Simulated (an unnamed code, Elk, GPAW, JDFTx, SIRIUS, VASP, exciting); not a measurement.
# TaN: 7 runs at one level of theory

```
Ta N
1.0
     0.00000    2.21132    2.21132
     2.21132    0.00000    2.21132
     2.21132    2.21132    0.00000
Ta N
1 1
Cartesian
  2.2113 2.2113 2.2113
  0.0000 0.0000 0.0000
```

The cell comes from a database or a generator and needn't be the stable form of this composition.

Alike in all runs: task equation of state; functional PBEsol; k mesh 10 × 10 × 10; occupations fermi-dirac, width 0.05 eV; no spin polarisation; no spin-orbit coupling.

```tsv
program and potentials	plane-wave cutoff (eV)	notes	equilibrium volume (Å³/atom)	bulk modulus (GPa)
unnamed code, all-electron LAPW, scalar-relativistic	-	-	10.47	354.2
exciting, all-electron LAPW+lo, shipped species files, valence relativity iora*	-	-	10.47	352.8
VASP, PBE PAW files N, Ta_pv, 520 eV	520	potentials made for PBE	10.50	357.8
JDFTx, PseudoDojo-SR-PBEsol-0.4.1-standard with smoothed tails	1143	-	10.46	355.4
GPAW, PAW data sets generated for this functional	800	-	10.48	356.5
SIRIUS, PseudoDojo 0.4.1 PBEsol standard (scalar relativistic)	1152	-	?	?
Elk, all-electron APW+lo, large basis	-	-	10.47	353.9
```

Q: Estimate from the other rows what the run with SIRIUS, PseudoDojo 0.4.1 PBEsol standard (scalar relativistic) gave.

A: Equilibrium volume 10.45 Å³/atom; bulk modulus 355.4 GPa. The other rows, which needn't bracket it: equilibrium volume 10.46 to 10.50; bulk modulus 352.8 to 357.8.

Run times (inputs of 2 atoms): PBEsol equation of state in the unnamed code, 1.9 min on one thread. The times give a sense of scale. The hosts were shared, and the unnamed code was a development build.
